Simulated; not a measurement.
# ZrB (Fm-3m): reference runs

Reference runs on ZrB: the cell as given and a disturbed copy.

Program: an electronic-structure code. These are calculated values, not measurements. Logs are shortened: lines on timing, memory, paths and dates and some standing lists are left out, and cuts for length are marked.

## 1. Starting point

It takes space group Fm-3m (No. 225, cubic). The conventional cell has a = 4.650 Å, b = 4.650 Å, c = 4.650 Å, α = 90.00°, β = 90.00°, γ = 90.00°. Zr (site symmetry m-3m) is surrounded by 6 B at 2.33 Å. B (site symmetry m-3m) has 6 Zr at 2.33 Å as nearest neighbours.

## 2. Single point, PBE

The input, input.yaml:

```yaml
crystal:
  lattice:
    - [0.0, 2.325, 2.325]
    - [2.325, 0.0, 2.325]
    - [2.325, 2.325, 0.0]
  atoms:
    - { symbol: Zr, position: [0.0, 0.0, 0.0] }
    - { symbol: B, position: [0.5, 0.5, 0.5] }
hamiltonian:
  xc: pbe
  pseudopotentials: { kind: paw }
kpoints:
  mp_grid: { grid: [10, 10, 10] }
scf:
  occupations: { method: fermi_dirac, width: 0.05 }
output:
  forces: true
  stress: true
  eigenvalues: true
```

Potentials or basis: built-in PAW.

Started as:

```sh
$ dft run input.yaml --threads 1 --pin off --max-ram 2560MiB --backend cpu --events-out ev --progress --plain --runs-dir out
```

Log:

```text
Warning: RAYON_NUM_THREADS=1 ignored (pool sized by the plan → 1); use --threads N
Engine: dft, x86_64-unknown-linux-gnu
Pseudopotentials: kind: paw
Pseudopotential: Zr, paw, valence charge 12, recommended cutoff 420 eV (normal), Zr.paw
Pseudopotential: B, paw, valence charge 3, recommended cutoff 420 eV (normal), B.paw
Functional definition: PBE
  parameter kappa = 0.804
  parameter beta = 0.06672455060314922
  exchange = pbe_x(kappa = kappa, mu = beta*pi^2/3)
  correlation = pbe_c(beta = beta)
Crystal: 2 atoms, lattice volume = 25.136 Å³
Basis set: ecut = 420 eV, 531 PW (Γ), exchange–correlation on 48×48×48 points (8 copies of the dense FFT grid, shifted against one another)
Bands: 12, of which v1, the nominal top of the filled ones, is band 8 counted from 1 (7 counted from 0)
Symmetry: 48 space group operations
Space group: Fm-3m (ITA 225), of the structure as read, at distance tolerance 2.9e-5 Å
k-points: 47 of 1000
Non-local potential: Zr, projectors of the file, l = 0: 3, l = 1: 2, l = 2: 2, l = 3: 2
Non-local potential: B, projectors of the file, l = 0: 2, l = 1: 2, l = 2: 1
PAW form: soft (Blöchl's): semilocal exchange-correlation on the pseudo side does not see the compensation charge
PAW one-centre angular grid: Zr, 590 points (default); XC on 64 Gauss nodes
PAW one-centre angular grid: B, 110 points (default); XC on 64 Gauss nodes
Initial density: superposition of atomic densities (neutral atoms: chi_scale 0, normalization atom), corrected by the library's trained network
Initial wavefunctions: pseudopotential atomic-orbital guess
Functional: x = pbe(κ = 0.804, μ = 0.2195149727645171), c = pbe(β = 0.06672455060314922)
SCF iter   1: F=—  HF=-4340.124128 eV  |F-HF|=—  |Δ(HF+E_count)|=         —  Δρ=3.35e-3  dr2=2.66e-3  ethr=1.77e-3  ⟨swp⟩=5.1  Hψ=2836  notcnv=0
preconditioner: auto → none  [metal: Δε(μ)=0.072 eV  Ē_g=18.345 eV  σ=0.050 eV  W_gap=0.34  n_scr=8 (ndim 8)  ℏωp=26.7 eV  f_vac=0.000  D(μ)=1.05/eV (n_scr^D=14)  sad-step TF]
SCF iter   2: F=—  HF=-4340.123694 eV  |F-HF|=—  |Δ(HF+E_count)|=   4.34e-4  Δρ=2.14e-3  dr2=1.05e-3  ethr=1.77e-5  ⟨swp⟩=1.9  Hψ=1111  notcnv=0
SCF iter   3: F=—  HF=-4340.123526 eV  |F-HF|=—  |Δ(HF+E_count)|=   1.68e-4  Δρ=3.92e-4  dr2=4.10e-5  ethr=6.98e-6  ⟨swp⟩=2.0  Hψ=761  notcnv=0
SCF iter   4: F=—  HF=-4340.123517 eV  |F-HF|=—  |Δ(HF+E_count)|=   8.45e-6  Δρ=1.47e-4  dr2=3.36e-6  ethr=2.74e-7  ⟨swp⟩=2.0  Hψ=696  notcnv=0
SCF iter   5: F=—  HF=-4340.123516 eV  |F-HF|=—  |Δ(HF+E_count)|=   1.04e-6  Δρ=5.68e-5  dr2=8.36e-7  ethr=2.24e-8  ⟨swp⟩=2.0  Hψ=896  notcnv=0
SCF iter   6: F=-4340.123516 eV  HF=-4340.123516 eV  |F-HF|=4.18e-8  |Δ(HF+E_count)|=   2.03e-7  Δρ=1.38e-5  dr2=5.33e-8  ethr=6.67e-10  ⟨swp⟩=3.4  Hψ=2074  notcnv=0
SCF 1 converged in 6 iterations: F = -4340.123516 eV  dr2 = 5.33e-8
SCF converged after 6 iterations
Free energy (F): -4340.123516 eV
Harris-Foulkes:  -4340.123516 eV  (|F-HF|=4.18e-8)
Internal energy: -4340.114844 eV  (E = F + TS)
E sigma→0 (E₀):  -4340.119180 eV
Entropy (-TS):   -0.008672 eV (-4.336 meV/atom)
Fermi energy:    14.552674 eV
--- Per-component energies (eV) ---
  E_band       = -41.899492
  E_kinetic    = 388.635604
  E_local      = -561.352986  (includes V_loc(G=0)·N_el)
  E_nonlocal   = 92.661831
  E_hartree    = 177.359931
  E_xc         = -196.888798
  E_vxc        = -233.209852  (∫ρ·V_xc dr)
  E_paw        = -3032.903922  (= ΣΔE_a)
  E_vpaw       = -83.348896  (= ΣTr[D̂ρ^β])
  E_aug_tail   = 0.000018  (compensation charges beyond the density's cutoff)
  E_ewald      = -1207.626524
  E_smearing   = -0.008672  (= −TS)
  E_closure    = 0.000000  (closes the sum)
  Σ components = -4340.123516   (vs F -4340.123516, Δ=0.00e0)
--- Forces (eV/Å), atoms counted from 1 ---
  atom   1  Zr    -0.00000000     0.00000000    -0.00000000
  atom   2  B      0.00000000     0.00000000     0.00000000
  max |Σ_I F_I| component: 1.35e-30 eV/Å
--- Stress (GPa, compression-positive) ---
       34.606358       0.000000       0.000000
        0.000000      34.606358      -0.000000
       -0.000000      -0.000000      34.606358
  P = ⅓ Tr σ = 34.6064 GPa (346.064 kbar)
--- Band table (eV; the first three rows and the last of 47) ---
  k-point 0: bands = ["-32.2012", "-9.9481", "-9.9481", "-9.9481", "6.2301", "16.4849", "16.4849", "16.4849", "18.2620", "18.2620", "18.3695", "18.3695"]
  k-point 1: bands = ["-32.1898", "-10.0464", "-9.9571", "-9.9571", "6.5026", "15.7144", "16.1807", "16.1807", "17.1573", "17.1573", "18.7450", "20.3159"]
  k-point 2: bands = ["-32.1599", "-10.2960", "-9.9808", "-9.9808", "7.2522", "14.3641", "14.9637", "14.9637", "17.6727", "17.6727", "19.2193", "22.5669"]
  k-point 46: bands = ["-32.0398", "-10.6299", "-10.4671", "-10.2908", "8.9276", "13.4775", "13.7461", "13.8673", "18.9872", "20.4622", "21.5076", "22.7170"]
```

It took 0.9 s on 1 thread of AMD EPYC 7B13 (Zen 3), shared host; peak memory 0.34 GiB.

What came out:

```
Free energy            : -4340.1235 eV
Pressure               : 34.6 GPa
Band gap on the k mesh : none (metal or under the smearing width)
```

Caveat: the pressure on the cell as given is tens of GPa.

## 3. Single point, PBE (atoms moved at random, drawn with an rms of 0.05 Å)

input.yaml, as its differences from that of step 2:

```diff
@@ -6,4 +6,4 @@
   atoms:
-    - { symbol: Zr, position: [0.0, 0.0, 0.0] }
-    - { symbol: B, position: [0.5, 0.5, 0.5] }
+    - { symbol: Zr, position: [-0.001592, 0.009886, 0.00417] }
+    - { symbol: B, position: [0.502429, 0.491319, 0.515216] }
 hamiltonian:
```

Potentials or basis: built-in PAW.

Started as:

```sh
$ dft run input.yaml --threads 1 --pin off --max-ram 2560MiB --backend cpu --events-out ev --progress --plain --runs-dir out
```

Run time: 9.5 s. Hardware: 1 thread of AMD EPYC 7B13 (Zen 3), shared host; peak memory 0.53 GiB.

The run converged. Its results:

```yaml
Free_energy: -4340.1106 eV
Pressure: 34.8 GPa
Largest_force: 0.503 eV/Å
Band_gap_on_the_k_mesh: none (metal or under the smearing width)
```

Forces on the atoms (eV/Å):
```
Zr  -0.169  0.340 -0.328
B    0.169 -0.340  0.329
```

Stress tensor (GPa, compression positive):
```
34.60  0.07 -0.07
 0.07 34.85  0.14
-0.07  0.14 34.83
```

Levels at points of the mesh, in eV from the Fermi level:
```csv
k point,band 6,band 7,band 8,band 9,band 10,band 11
"(0.00, 0.00, 0.00)",1.87,1.90,1.92,3.42,3.53,3.88
"(0.00, 0.00, -0.50)",-3.60,-1.41,-1.40,5.77,5.78,7.37
"(0.00, -0.50, 0.00)",-3.59,-1.42,-1.42,5.77,5.78,7.38
"(0.00, -0.50, -0.50)",-1.14,-0.30,2.53,2.58,5.50,6.94
"(-0.50, 0.00, 0.00)",-3.61,-1.41,-1.40,5.77,5.77,7.37
"(-0.50, 0.00, -0.50)",-1.13,-0.29,2.54,2.57,5.49,6.94
"(-0.50, -0.50, 0.00)",-1.13,-0.29,2.54,2.57,5.49,6.94
"(-0.50, -0.50, -0.50)",-3.61,-1.41,-1.40,5.77,5.77,7.37
```
